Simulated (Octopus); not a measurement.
# AlP (P6_3mc) in Octopus: equation of state

How stiff is AlP in PBEsol, and what volume does it want? The cell is scaled to several volumes.

Program: Octopus 16.4. These are calculated values, not measurements. Logs are shortened: lines on timing, memory, paths and dates and some standing lists are left out, and cuts for length are marked.

**1. The structure**

It takes space group P6_3mc (No. 186, hexagonal). Conventional cell: a = 3.863 Å, b = 3.863 Å, c = 6.341 Å, α = 90.00°, β = 90.00°, γ = 120.00°. P (site symmetry 3m) has 4 Al at 2.37 to 2.38 Å as nearest neighbours. Al (site symmetry 3m) is surrounded by 4 P at 2.37 to 2.38 Å.

Measurements of this composition are mostly on another form, of space group No. 216.

**2. Equation of state, PBEsol, 20.49 Å³/atom**

Input file inp:

```
CalculationMode = gs
UnitsOutput = eV_Angstrom
PeriodicDimensions = 3
ExperimentalFeatures = yes
PseudopotentialSet = pseudodojo_pbesol
%LatticeParameters
 1*angstrom | 1*angstrom | 1*angstrom
%
%LatticeVectors
 3.8634827889 | 0 | 0
 -1.9317413945 | 3.3458742423 | 0
 0 | 0 | 6.34144315
%
%ReducedCoordinates
 "P" | 0.6666666667 | 0.3333333333 | 0.874931
 "P" | 0.3333333333 | 0.6666666667 | 0.374931
 "Al" | 0.6666666667 | 0.3333333333 | 0.500069
 "Al" | 0.3333333333 | 0.6666666667 | 0.000069
%
%Spacing
 0.16797751*angstrom | 0.16797751*angstrom | 0.17139036*angstrom
%
DerivativesOrder = 8
%KPointsGrid
 8 | 8 | 4
%
KPointsUseSymmetries = yes
XCFunctional = gga_x_pbe_sol + gga_c_pbe_sol
SmearingFunction = fermi_dirac
Smearing = 0.05*eV
ExtraStates = 8
Eigensolver = chebyshev_filter
ConvRelDens = 3e-7
MaximumIter = 120
```

Potentials or basis: pseudodojo_pbesol (PseudoDojo 0.4, PBEsol).

On the command line:

```console
> OMP_NUM_THREADS=1 octopus > out.log
```

out.log:

```text
Running octopus

[... 13 lines left out ...]

Input: [AllElectronType = no]
Input: [PseudopotentialSet = pseudodojo_pbesol]
Reading Coordinates from ReducedCoordinates block

****************************** Species *******************************
  Species 'P'
    type             : pseudopotential
    file             : 'P.upf'
    file format      : UPF2
    valence charge   : 5.0
    atomic number    :  15
    form on file     : kleinman-bylander
    lmax             : 2
    llocal           : -1
    projectors per l : 2
    total projectors : 6
    application form : kleinman-bylander
    orbitals         :  4
    bound orbitals   :  4

  Species 'Al'
    type             : pseudopotential
    file             : 'Al.upf'
    file format      : UPF2
    valence charge   : 3.0
    atomic number    :  13
    form on file     : kleinman-bylander
    lmax             : 2
    llocal           : -1
    projectors per l : 2
    total projectors : 6
    application form : kleinman-bylander
    orbitals         :  4
    bound orbitals   :  4

**********************************************************************

***************************** Symmetries *****************************
Space group No.  186
International: P6_3mc
Schoenflies: C6v^4
Info: The system has     6 symmorphic symmetries that can be used.
  Index                Rotation matrix                      Fractional translations
    1 :     1   0   0     0   1   0     0   0   1      0.000000    0.000000    0.000000
    2 :     0   1   0    -1  -1   0     0   0   1      0.000000    0.000000    0.000000
    3 :    -1  -1   0     1   0   0     0   0   1      0.000000    0.000000    0.000000
    4 :     1   1   0     0  -1   0     0   0   1      0.000000    0.000000    0.000000
    5 :     0  -1   0    -1   0   0     0   0   1      0.000000    0.000000    0.000000
    6 :    -1   0   0     1   1   0     0   0   1      0.000000    0.000000    0.000000
Info: The system also has     6 nonsymmorphic symmetries (not used for electrons).
    1 :     1   1   0    -1   0   0     0   0   1     -0.000000    0.000000   -0.500000
    2 :    -1   0   0     0  -1   0     0   0   1     -0.000000   -0.000000   -0.500000
    3 :     0  -1   0     1   1   0     0   0   1     -0.000000   -0.000000   -0.500000
    4 :     0   1   0     1   0   0     0   0   1     -0.000000    0.000000   -0.500000
    5 :     1   0   0    -1  -1   0     0   0   1     -0.000000   -0.000000   -0.500000
    6 :    -1  -1   0     0   1   0     0   0   1     -0.000000   -0.000000   -0.500000
**********************************************************************

Input: [CurvMethod = curv_affine]
Input: [DerivativesStencil = stencil_stargeneral]

****************************** Lattice *******************************
  Lattice Vectors [A]
    3.863483    0.000000    0.000000
   -1.931741    3.345874    0.000000
    0.000000    0.000000    6.341443
  Cell volume =            81.9741 [A^3]
  Reciprocal-Lattice Vectors [A^-1]
    1.626301    0.938945   -0.000000
    0.000000    1.877890    0.000000
    0.000000   -0.000000    0.990813
  Cell angles [degree]
    alpha =   90.000
    beta  =   90.000
    gamma =  120.000
**********************************************************************

Checking if the generated full k-point grid is symmetric

    35 k-points generated from parameters :
[... 79 lines left out ...]

**********************************************************************
[... 5 lines left out ...]
**********************************************************************

Info: FFT grid dimensions       = 23 x 23 x 37
      Total grid size           = 19573 (      0.1 MiB )
      Inefficient FFT grid. A better grid would be: 24 24 40
Input: [FilterPotentials = filter_TS]
Info: Pseudopotential for P
  Radii for localized parts:
    local part     =  1.1 A
    non-local part =  1.4 A
    orbitals       =  5.1 A

Info: Pseudopotential for Al
  Radii for localized parts:
    local part     =  1.3 A
    non-local part =  1.4 A
    orbitals       =  6.8 A

Input: [RelativisticCorrection = non_relativistic]
[... 11 lines left out ...]
      Block       2 contains       4 states:       5 -       8
      Block       3 contains       4 states:       9 -      12
      Block       4 contains       4 states:      13 -      16
Info: Ground-state allocation done.
Info: Could not find 'restart/gs' directory for restart.
[... 15 lines left out ...]
Input: [LCAOScaleFactor = 1.000]
Input: [LCAOMaximumOrbitalRadius = 10.58 A]
Info: Unnormalized total charge =     16.005552
Info: Renormalized total charge =     16.000000

** Warning:
**   Symmetrization discrepancy ratio (scalar) =  2.08466E-04

Info: Setting up Hamiltonian.
Info: Performing initial LCAO calculation with     16 orbitals.
Info: Getting Hamiltonian matrix elements.

Eigenvalues [eV]
 #st  Spin   Eigenvalue      Occupation
#k =       1, k = (  0.000000,  0.000000,  0.000000)
   1   --    -9.022400       2.000000
   2   --    -7.540354       2.000000
   3   --    -2.649342       2.000000
   4   --     1.672306       2.000000
   5   --     1.672390       2.000000
   6   --     2.537214       2.000000
[... 8 lines left out ...]
  15   --    10.737073       0.000000
  16   --    14.831558       0.000000
#k =       2, k = (  0.125000,  0.000000,  0.000000)
   1   --    -8.852942       2.000000
   2   --    -7.409015       2.000000
   3   --    -2.471977       2.000000
   4   --     1.177999       2.000000
   5   --     1.660539       2.000000
   6   --     2.062717       2.000000
[... 8 lines left out ...]
  15   --    11.098180       0.000000
  16   --    15.058695       0.000000
[... 33 further k-points ...]
Fermi energy =     6.234810 eV
Info: Ground-state restart information will be written to 'restart/gs'.
Info: SCF using complex wavefunctions.
Info: Starting SCF iteration.

** Warning:
**   Symmetrization discrepancy ratio (scalar) =  6.77597E-02

*********************** SCF CYCLE ITER #    1 ************************
 etot  = -5.23420946E+02 abs_ev   =  2.59E+01 rel_ev   =  7.78E-01
 ediff =        1.92E+01 abs_dens =  2.95E+00 rel_dens =  1.84E-01
Matrix vector products: 875
Converged eigenvectors: 0

#  State  KPoint  Eigenvalue [eV]  Occupation    Error
      1       1       -9.170892    2.000000   ( 1.1E-06)
      1       2       -9.028072    2.000000   ( 1.5E-06)
      1       3       -9.010328    2.000000   ( 1.4E-06)
      1       5       -8.870392    2.000000   ( 2.6E-06)
      1       6       -8.870392    2.000000   ( 1.9E-06)
      1       4       -8.754200    2.000000   ( 2.8E-06)
      1       8       -8.624791    2.000000   ( 3.8E-06)
      1       7       -8.603246    2.000000   ( 7.8E-06)
[... 23 lines left out ...]
     16      20       18.698610    0.000000   ( 4.9E+00)
     16      25       20.042931    0.000000   ( 5.1E+00)
     15      34       20.915609    0.000000   ( 5.6E+00)
     16      33       22.036031    0.000000   ( 5.4E+00)
     16      31       22.450317    0.000000   ( 5.9E+00)
     16      30       23.132347    0.000000   ( 6.1E+00)
     16      34       24.377780    0.000000   ( 6.4E+00)
     16      35       26.276985    0.000000   ( 6.7E+00)

Density of states:

--------------------%------------%------------------------------------
-------------------%%------------%------------------------------------
---%---------%-----%%----------%%%------------------------------------
---%---------%----%%%---------%%%%---%--------------------------------
---%%--------%---%%%%%-------%%%%%---%--------------------------------
---%%--------%%--%%%%%-------%%%%%%%-%%-------------------------------
---%%--------%%-%%%%%%-------%%%%%%%%%%-------------------------------
--%%%--------%%-%%%%%%------%%%%%%%%%%%-------------------------------
-%%%%--------%%%%%%%%%------%%%%%%%%%%%---%-%-------------------------
-%%%%-------%%%%%%%%%%%-----%%%%%%%%%%%%%%%-%-%-----------------------
                         ^

Fermi energy =     3.494269 eV

**********************************************************************

*********************** SCF CYCLE ITER #    2 ************************
 etot  = -5.12944375E+02 abs_ev   =  5.55E+00 rel_ev   =  2.00E-01
 ediff =        3.85E-01 abs_dens =  5.82E-01 rel_dens =  3.64E-02
Matrix vector products: 875
Converged eigenvectors: 0
[... 151 lines left out ...]
*********************** SCF CYCLE ITER #   15 ************************
 etot  = -5.05209318E+02 abs_ev   =  9.20E-06 rel_ev   =  3.90E-07
 ediff =        7.02E-07 abs_dens =  1.57E-06 rel_dens =  9.82E-08
Matrix vector products: 875
Converged eigenvectors: 23

#  State  KPoint  Eigenvalue [eV]  Occupation    Error
      1       1       -8.524904    2.000000   ( 1.1E-08)
      1       2       -8.371818    2.000000   ( 2.7E-08)
      1       3       -8.352491    2.000000   ( 1.8E-08)
      1       5       -8.201866    2.000000   ( 3.0E-08)
      1       6       -8.201866    2.000000   ( 2.3E-08)
      1       4       -8.076168    2.000000   ( 3.9E-08)
      1       8       -7.935228    2.000000   ( 3.5E-08)
      1       7       -7.912038    2.000000   ( 3.5E-08)
[... 23 lines left out ...]
     16      24       11.822332    0.000000   ( 1.2E-02)
     16      23       11.825184    0.000000   ( 1.2E-02)
     16      26       12.006913    0.000000   ( 9.2E-03)
     16      25       12.008987    0.000000   ( 7.3E-03)
     15      33       12.138846    0.000000   ( 5.0E-04)
     16      19       12.154956    0.000000   ( 1.5E-02)
     16      33       12.761243    0.000000   ( 4.9E-03)
     16      32       13.894858    0.000000   ( 1.5E-02)

Density of states:

-------------------------------%--------------------------------------
-------------------------------%--------------------------------------
-------------------------------%------------------%%-----%------------
-------------------------------%-------------%-%--%%-----%------------
-----%-%------------%---------%%%------------%-%--%%%-%%-%%-----------
-----%%%-----------%%-------%%%%%%-----------%-%%-%%%-%%-%%-----------
-----%%%-----------%%%--%%%-%%%%%%----------%%%%%%%%%-%%-%%-----------
-----%%%-----------%%%%-%%%%%%%%%%----------%%%%%%%%%%%%-%%%%-%-------
--%%%%%%-----------%%%%-%%%%%%%%%%%-------%%%%%%%%%%%%%%%%%%%-%%------
-%%%%%%%-----------%%%%%%%%%%%%%%%%%------%%%%%%%%%%%%%%%%%%%%%%%-----
                                      ^

Fermi energy =     3.984620 eV

**********************************************************************

Info: SCF converged in   15 iterations

** Warning:
**   Some of the states are not fully converged!

Info: Number of matrix-vector products:      13125
Info: Finished writing information to 'restart/gs'.

Octopus emitted 18 warnings.
```

It took 5.2 min on 1 thread of Intel Xeon Platinum 8259CL at 2.50GHz (Skylake/Cascade Lake), shared host; peak memory 0.64 GiB.

What came out:

```
Free energy            : -505.2093 eV
Band gap on the k mesh : 1.82 eV, indirect (least direct gap 2.31 eV)
```

**3. Equation of state, PBEsol, 20.08 Å³/atom (volume scaled by 0.98)**

Edit inp of step 2 so:

```diff
@@ -9,5 +9,5 @@
 %LatticeVectors
- 3.8634827889 | 0 | 0
- -1.9317413945 | 3.3458742423 | 0
- 0 | 0 | 6.34144315
+ 3.8375525929 | 0 | 0
+ -1.9187762965 | 3.3234180339 | 0
+ 0 | 0 | 6.2988818465
 %
@@ -20,3 +20,3 @@
 %Spacing
- 0.16797751*angstrom | 0.16797751*angstrom | 0.17139036*angstrom
+ 0.16685011*angstrom | 0.16685011*angstrom | 0.17024005*angstrom
 %
@@ -34 +34,6 @@
 MaximumIter = 120
+%Output
+ density | cube
+ elf | cube
+ potential | cube
+%
```

Potentials or basis: pseudodojo_pbesol (PseudoDojo 0.4, PBEsol).

On the command line:

```console
> OMP_NUM_THREADS=1 octopus > out.log
```

Run time: 6 min. Hardware: 1 thread of Intel Xeon Platinum 8259CL at 2.50GHz (Skylake/Cascade Lake), shared host; peak memory 0.64 GiB.

It converged, with:

```
Free energy            : -505.2023 eV
Largest force          : 0.004 eV/Å
Band gap on the k mesh : 1.80 eV, indirect (least direct gap 2.38 eV)
```

**4. Equation of state, PBEsol, 20.90 Å³/atom (volume scaled by 1.02)**

Edit inp of step 3 so:

```diff
@@ -9,5 +9,5 @@
 %LatticeVectors
- 3.8375525929 | 0 | 0
- -1.9187762965 | 3.3234180339 | 0
- 0 | 0 | 6.2988818465
+ 3.8890695133 | 0 | 0
+ -1.9445347567 | 3.3680329956 | 0
+ 0 | 0 | 6.3834406862
 %
@@ -20,3 +20,3 @@
 %Spacing
- 0.16685011*angstrom | 0.16685011*angstrom | 0.17024005*angstrom
+ 0.16908998*angstrom | 0.16908998*angstrom | 0.17252542*angstrom
 %
@@ -34,6 +34 @@
 MaximumIter = 120
-%Output
- density | cube
- elf | cube
- potential | cube
-%
```

On the command line:

```console
> OMP_NUM_THREADS=1 octopus > out.log
```

Run time: 5.9 min. Hardware: 1 thread of Intel Xeon Platinum 8259CL at 2.50GHz (Skylake/Cascade Lake), shared host; peak memory 0.64 GiB.

Results (log left out):

- Free energy: -505.1992 eV
- Band gap on the k mesh: 1.84 eV, indirect (least direct gap 2.25 eV)

**5. Equation of state, PBEsol, 19.67 Å³/atom (volume scaled by 0.96)**

Edit inp of step 4 so:

```diff
@@ -9,5 +9,5 @@
 %LatticeVectors
- 3.8890695133 | 0 | 0
- -1.9445347567 | 3.3680329956 | 0
- 0 | 0 | 6.3834406862
+ 3.8112671612 | 0 | 0
+ -1.9056335806 | 3.3006541822 | 0
+ 0 | 0 | 6.2557374661
 %
@@ -20,3 +20,3 @@
 %Spacing
- 0.16908998*angstrom | 0.16908998*angstrom | 0.17252542*angstrom
+ 0.16570727*angstrom | 0.16570727*angstrom | 0.16907399*angstrom
 %
```

On the command line:

```console
> OMP_NUM_THREADS=1 octopus > out.log
```

It took 5 min on 1 thread of Intel Xeon Platinum 8259CL at 2.50GHz (Skylake/Cascade Lake), shared host; peak memory 0.65 GiB.

The run converged. Its results:

- Free energy: -505.1759 eV
- Largest force: 0.008 eV/Å
- Band gap on the k mesh: 1.78 eV, indirect (least direct gap 2.44 eV)

**6. Equation of state, PBEsol, 21.31 Å³/atom (volume scaled by 1.04)**

Edit inp of step 5 so:

```diff
@@ -9,5 +9,5 @@
 %LatticeVectors
- 3.8112671612 | 0 | 0
- -1.9056335806 | 3.3006541822 | 0
- 0 | 0 | 6.2557374661
+ 3.9143239191 | 0 | 0
+ -1.9571619596 | 3.3899039526 | 0
+ 0 | 0 | 6.4248927612
 %
@@ -20,3 +20,3 @@
 %Spacing
- 0.16570727*angstrom | 0.16570727*angstrom | 0.16907399*angstrom
+ 0.17018800*angstrom | 0.17018800*angstrom | 0.17364575*angstrom
 %
```

Potentials or basis: pseudodojo_pbesol (PseudoDojo 0.4, PBEsol).

On the command line:

```console
> OMP_NUM_THREADS=1 octopus > out.log
```

Wall time 5 min (1 thread of Intel Xeon Platinum 8259CL at 2.50GHz (Skylake/Cascade Lake), shared host); peak memory 0.64 GiB.

It converged, with:

```yaml
Free_energy: -505.1731 eV
Largest_force: 0.006 eV/Å
Band_gap_on_the_k_mesh: 1.86 eV, indirect (least direct gap 2.19 eV)
```

**7. Equation of state, PBEsol, 19.26 Å³/atom (volume scaled by 0.94)**

Edit inp of step 6 so:

```diff
@@ -9,5 +9,5 @@
 %LatticeVectors
- 3.9143239191 | 0 | 0
- -1.9571619596 | 3.3899039526 | 0
- 0 | 0 | 6.4248927612
+ 3.7846140713 | 0 | 0
+ -1.8923070357 | 3.2775719293 | 0
+ 0 | 0 | 6.2119896189
 %
@@ -20,3 +20,3 @@
 %Spacing
- 0.17018800*angstrom | 0.17018800*angstrom | 0.17364575*angstrom
+ 0.16454844*angstrom | 0.16454844*angstrom | 0.16789161*angstrom
 %
@@ -34 +34,6 @@
 MaximumIter = 120
+%Output
+ density | cube
+ elf | cube
+ potential | cube
+%
```

On the command line:

```console
> OMP_NUM_THREADS=1 octopus > out.log
```

Wall time 5.8 min (1 thread of Intel Xeon Platinum 8259CL at 2.50GHz (Skylake/Cascade Lake), shared host); peak memory 0.64 GiB.

The run converged. Its results:

```
Free energy            : -505.1306 eV
Largest force          : 0.011 eV/Å
Band gap on the k mesh : 1.76 eV, indirect (least direct gap 2.51 eV)
```

**8. Equation of state, PBEsol, 21.72 Å³/atom (volume scaled by 1.06)**

Edit inp of step 7 so:

```diff
@@ -9,5 +9,5 @@
 %LatticeVectors
- 3.7846140713 | 0 | 0
- -1.8923070357 | 3.2775719293 | 0
- 0 | 0 | 6.2119896189
+ 3.9392565908 | 0 | 0
+ -1.9696282954 | 3.4114962797 | 0
+ 0 | 0 | 6.4658167484
 %
@@ -20,3 +20,3 @@
 %Spacing
- 0.16454844*angstrom | 0.16454844*angstrom | 0.16789161*angstrom
+ 0.17127203*angstrom | 0.17127203*angstrom | 0.17475180*angstrom
 %
```

On the command line:

```console
> OMP_NUM_THREADS=1 octopus > out.log
```

Run time: 5.3 min. Hardware: 1 thread of Intel Xeon Platinum 8259CL at 2.50GHz (Skylake/Cascade Lake), shared host; peak memory 0.64 GiB.

Results (log left out):

```yaml
Free_energy: -505.1348 eV
Largest_force: 0.009 eV/Å
Band_gap_on_the_k_mesh: 1.87 eV, indirect (least direct gap 2.13 eV)
```

**9. Equation of state, PBEsol**

Potentials or basis: pseudodojo_pbesol (PseudoDojo 0.4, PBEsol).

No new run: the results of the series are fitted here.

What came out:

| Property | Result |
| --- | --- |
| Equilibrium volume | 20.45 Å³/atom |
| Bulk modulus at fixed shape and positions | 83 GPa |
| Pressure derivative of the bulk modulus | 3.9 (rough: it moves with the points fitted) |

Energy against volume, from the lowest point:
| volume (Å³/atom) | energy (meV/atom) |
| --- | --- |
| 19.264 | 19.68 |
| 19.674 | 8.35 |
| 20.084 | 1.76 |
| 20.494 | 0.00 |
| 20.903 | 2.54 |
| 21.313 | 9.06 |
| 21.723 | 18.63 |

Caveat: the number of grid points is fixed, so the spacing changes with the cell, which shifts volumes and moduli; the cell was scaled at fixed shape and fractional positions, which overstates the stiffness of a crystal with free parameters, most of all of layers and chains.
